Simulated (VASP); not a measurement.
Crystal: NiPt.

```
Pt Ni
1.0
     2.70994    0.00000    0.00000
     0.00000    2.70994    0.00000
     0.00000    0.00000    3.57832
Pt Ni
1 1
Direct
  0.00000 0.00000 0.00000
  0.50000 0.50000 0.50000
```

The cell comes from a database or a generator and needn't be the stable form of this composition.

| Quantity | Value |
| --- | --- |
| Program | VASP 6.6.1 |
| Task | single point |
| Functional | PBE |
| Potentials or basis | VASP PAW PBE potentials, release 64 (Pt, Ni) |
| Cutoff | 520 eV |
| k mesh | 10 × 10 × 8 |
| Occupations | fermi-dirac, width 0.05 eV |
| Spin | collinear spin, ferromagnetic start |
| Starting moments | [0.0, 1.0] μB |

On this cell: pressure 4.5 GPa; largest force under 0.003 eV/Å; net moment 1.09 μB per cell; site moments Pt +0.36; Ni +0.74 μB; band gap on the k mesh none (metal or under the smearing width).

The same run follows on a disturbed copy (atoms moved at random, drawn with an rms of 0.05 Å):

```
CELL_PARAMETERS angstrom
2.70994 0.00000 0.00000
0.00000 2.70994 0.00000
0.00000 0.00000 3.57832
ATOMIC_POSITIONS crystal
Pt 0.99426 0.01155 0.00993
Ni 0.49430 0.49069 0.50927
```

Question: What does the disturbed cell give?

Answer: The energy (extrapolated to zero smearing) moves by +4.4 meV/atom; pressure 4.7 GPa; largest force 0.311 eV/Å; net moment 1.09 μB per cell; site moments Pt +0.36; Ni +0.74 μB; band gap on the k mesh none (metal or under the smearing width).

Forces on the atoms (eV/Å):
```
Pt   0.000 -0.310 -0.023
Ni   0.000  0.310  0.023
```

Stress tensor (GPa, compression positive):
```
4.69 0.00 0.00
0.00 4.50 0.02
0.00 0.02 4.87
```

Time and hardware: of two timed runs behind this (PBE single point; inputs of 2 atoms), the shorter needed 64 s of wall time and the longer 3.8 min, on one MPI rank of AMD EPYC 9R45 (Zen 5). Launch command: `mpirun -np 1 vasp_std > vasp.out`. The hosts were shared, so the times are rough.
